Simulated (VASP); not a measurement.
# MnPt (P4/mmm) in VASP: reference runs, part 2 of 2

VASP 6.6.1. The steps go on from the part before.

## 9. Single point, PBEsol, collinear spin, ferromagnetic start (atoms moved at random, drawn with an rms of 0.05 Å)

Input file INCAR:

```
ALGO = Normal ; EDIFF = 1E-7
ENCUT = 520 ; GGA = PS
ISIF = 2 ; ISMEAR = -1
ISPIN = 2 ; LASPH = True
LCHARG = False ; LMAXMIX = 4
LORBIT = 11 ; LREAL = False
LWAVE = False ; MAGMOM = 0 4
NBANDS = 22 ; NELM = 100
PREC = Accurate ; SIGMA = 0.05
```

Input file KPOINTS:

```
k-points
0
Gamma
  9 9 7
```

Input file POSCAR:

```
MnPt
1.0
    2.8300000000      0.0000000000      0.0000000000
    0.0000000000      2.8300000000      0.0000000000
    0.0000000000      0.0000000000      3.6600000000
Pt Mn
1 1
Direct
    0.5102200000      0.5071950000      0.5027750000
    0.0031230000      0.0042530000     -0.0090650000
```

Potentials or basis: VASP PAW PBE potentials, release 64 (Pt, Mn_pv).

Command:

```console
$ cat potpaw_PBE.64/Pt/POTCAR potpaw_PBE.64/Mn_pv/POTCAR > POTCAR
$ mpirun -np 1 vasp_std > vasp.out
```

OUTCAR:

```text
EDIFF = 1E-7
   ENCUT = 520
   GGA = PS
   ISIF = 2
   ISMEAR = -1
   ISPIN = 2
   LASPH = True
   LORBIT = 11
   LREAL = False
   NELM = 100
   PREC = Accurate

 ion  position               nearest neighbor table
   1  0.510  0.507  0.503-   2 2.67   2 2.68   2 2.69   2 2.70   2 2.73   2 2.74   2 2.75   2 2.76

   2  0.003  0.004  0.991-   1 2.67   1 2.68   1 2.69   1 2.70   1 2.73   1 2.74   1 2.75   1 2.76

  LATTYP: Found a simple tetragonal cell.
 ALAT       =     2.8300000000
 C/A-ratio  =     1.2932862191

  Lattice vectors:

 A1 = (   2.8300000000,   0.0000000000,   0.0000000000)
 A2 = (   0.0000000000,   2.8300000000,   0.0000000000)
 A3 = (   0.0000000000,   0.0000000000,   3.6600000000)

Analysis of symmetry for initial positions (statically):
=====================================================================
 Subroutine PRICEL returns:
 Original cell was already a primitive cell.

 Routine SETGRP: Setting up the symmetry group for a
 simple tetragonal supercell.

[... 800 lines left out ...]
      5       4.0923      1.00000
      6       4.1048      1.00000
[... 589 lines left out ...]
     21      28.1440      0.00000
     22      28.2887      0.00000

 [... further k-points ...]

------------------------ aborting loop because EDIFF is reached ----------------------------------------

  FORCE on cell =-STRESS in cart. coord.  units (eV):
  Direction    XX          YY          ZZ          XY          YZ          ZX
  --------------------------------------------------------------------------------------
  -------------------------------------------------------------------------------------
  Total       -0.4742449     -0.4725045     -1.1923136      0.0014177      0.0072707      0.0175222
  in kB      -25.9214504    -25.8263252    -65.1699076      0.0774869      0.3974030      0.9577369
  external PRESSURE =     -38.9725611 kB  Pullay stress =       0.0000000 kB

 VOLUME and BASIS-vectors are now :
 -----------------------------------------------------------------------------
  energy-cutoff  :      520.00
  volume of cell :       29.31
      direct lattice vectors                 reciprocal lattice vectors
     2.830000000  0.000000000  0.000000000     0.353356890  0.000000000  0.000000000
     0.000000000  2.830000000  0.000000000     0.000000000  0.353356890  0.000000000
     0.000000000  0.000000000  3.660000000     0.000000000  0.000000000  0.273224044

 POSITION                                       TOTAL-FORCE (eV/Angst)
 -----------------------------------------------------------------------------------
      1.44392      1.43536      1.84016        -0.081113     -0.033463     -0.307302
      0.00884      0.01204      3.62682         0.081113      0.033463      0.307302
 -----------------------------------------------------------------------------------
    total drift:                               -0.000726     -0.000723      0.000048

  FREE ENERGIE OF THE ION-ELECTRON SYSTEM (eV)
  ---------------------------------------------------
  free  energy   TOTEN  =       -17.0982696028 eV

  energy  without entropy=      -17.0859520404  energy(sigma->0) =      -17.09211082

 total charge

# of ion       s       p       d       tot
------------------------------------------
    1        0.697   0.607   8.057   9.361
    2        0.313   6.265   4.949  11.527
--------------------------------------------------
tot          1.011   6.872  13.006  20.888

 magnetization (x)

# of ion       s       p       d       tot
------------------------------------------
    1       -0.038  -0.041   0.385   0.305
    2        0.014   0.017   3.667   3.698
--------------------------------------------------
tot         -0.025  -0.024   4.052   4.003
```

OSZICAR:

```text
N       E                     dE             d eps       ncg     rms          rms(c)
DAV:   1     0.190187503489E+03    0.19019E+03   -0.12100E+04 25024   0.119E+03
DAV:   2    -0.116400737907E+02   -0.20183E+03   -0.19207E+03 26242   0.328E+02
DAV:   3    -0.185106924660E+02   -0.68706E+01   -0.68122E+01 28508   0.660E+01
DAV:   4    -0.185757252137E+02   -0.65033E-01   -0.65022E-01 28694   0.633E+00
DAV:   5    -0.185768550136E+02   -0.11298E-02   -0.11298E-02 29966   0.869E-01    0.161E+01
DAV:   6    -0.183811474822E+02    0.19571E+00   -0.17740E+01 27608   0.380E+01    0.158E+01
DAV:   7    -0.172246435490E+02    0.11565E+01   -0.12862E+01 28086   0.346E+01    0.747E+00
DAV:   8    -0.170920605770E+02    0.13258E+00   -0.93022E-01 27214   0.764E+00    0.394E+00
DAV:   9    -0.171049381243E+02   -0.12878E-01   -0.90904E-02 27556   0.254E+00    0.246E+00
DAV:  10    -0.170977767246E+02    0.71614E-02   -0.29771E-02 28786   0.145E+00    0.102E+00
DAV:  11    -0.170979485305E+02   -0.17181E-03   -0.70673E-03 27938   0.578E-01    0.229E-01
DAV:  12    -0.170982564035E+02   -0.30787E-03   -0.62362E-04 27884   0.266E-01    0.103E-01
DAV:  13    -0.170982689142E+02   -0.12511E-04   -0.82971E-05 28706   0.851E-02    0.391E-02
DAV:  14    -0.170982698960E+02   -0.98180E-06   -0.99191E-06 28826   0.231E-02    0.125E-02
DAV:  15    -0.170982697713E+02    0.12479E-06   -0.11206E-06 28100   0.738E-03    0.316E-03
DAV:  16    -0.170982695424E+02    0.22882E-06   -0.17642E-07 22844   0.429E-03    0.115E-03
DAV:  17    -0.170982696028E+02   -0.60359E-07   -0.43124E-08 14380   0.166E-03
   1 F= -.17098270E+02 E0= -.17092111E+02  d E =-.123176E-01  mag=     4.1466
```

Hardware: 1 thread of Intel Xeon 6975P-C (Granite Rapids), shared host.

Results:

```yaml
Free_energy: -17.0983 eV
Pressure: -3.9 GPa
Largest_force: 0.320 eV/Å
Band_gap_on_the_k_mesh: none (metal or under the smearing width)
Net_moment: 4.15 μB per cell
Site_moments: Pt +0.30; Mn +3.70 μB
Valence_electrons_inside_the_program's_atomic_spheres: Pt 9.36; Mn 11.53
```

Forces in eV/Å, atoms in the order of the input:
```
Pt  -0.081 -0.033 -0.307
Mn   0.081  0.033  0.307
```

Stress tensor (GPa, compression positive):
```
-2.59  0.01  0.10
 0.01 -2.58  0.04
 0.10  0.04 -6.52
```

Caveat: the PAW data sets were made with another functional, which shifts forces and pressure a little.

## 10. Equation of state, PBEsol, collinear spin, ferromagnetic start

This step only gathers the single runs of the series.

Results:

```
Equilibrium volume                        : 14.29 Å³/atom
Bulk modulus at fixed shape and positions : 170 GPa
Pressure derivative of the bulk modulus   : 4.5 (rough: it moves with the points fitted)
```

Energy against volume, from the lowest point:
| volume (Å³/atom) | energy (meV/atom) |
| --- | --- |
| 13.777 | 10.51 |
| 14.070 | 1.69 |
| 14.363 | 0.00 |
| 14.656 | 4.53 |
| 14.949 | 14.49 |
| 15.243 | 29.44 |
| 15.536 | 49.01 |

Caveat: the cell was scaled at fixed shape and fractional positions, which overstates the stiffness of a crystal with free parameters, most of all of layers and chains; the PAW data sets were made with another functional, which shifts forces and pressure a little. Spin-orbit coupling is left out, which matters for the levels of Pt.

## 11. Overview

| task | cell | gap on the mesh (eV) | pressure (GPa) | moment (μB) |
| --- | --- | --- | --- | --- |
| single point | as given | none | -4.1 | 4.15 |
| single point | atoms moved at random, drawn with an rms of 0.05 Å | none | -3.9 | 4.15 |
| equation of state | as given | - | - | - |

Alike in all rows: level PBEsol; potentials or basis VASP PAW PBE potentials, release 64 (Pt, Mn_pv); spin collinear, ferromagnetic start; k mesh 9 × 9 × 7; cutoff (eV) 520; smearing fermi-dirac 0.05 eV.

Caveats: the PAW data sets were made with another functional, which shifts forces and pressure a little; the cell was scaled at fixed shape and fractional positions, which overstates the stiffness of a crystal with free parameters, most of all of layers and chains (some runs).

Absolute energies hang on the potentials; compare differences alone.
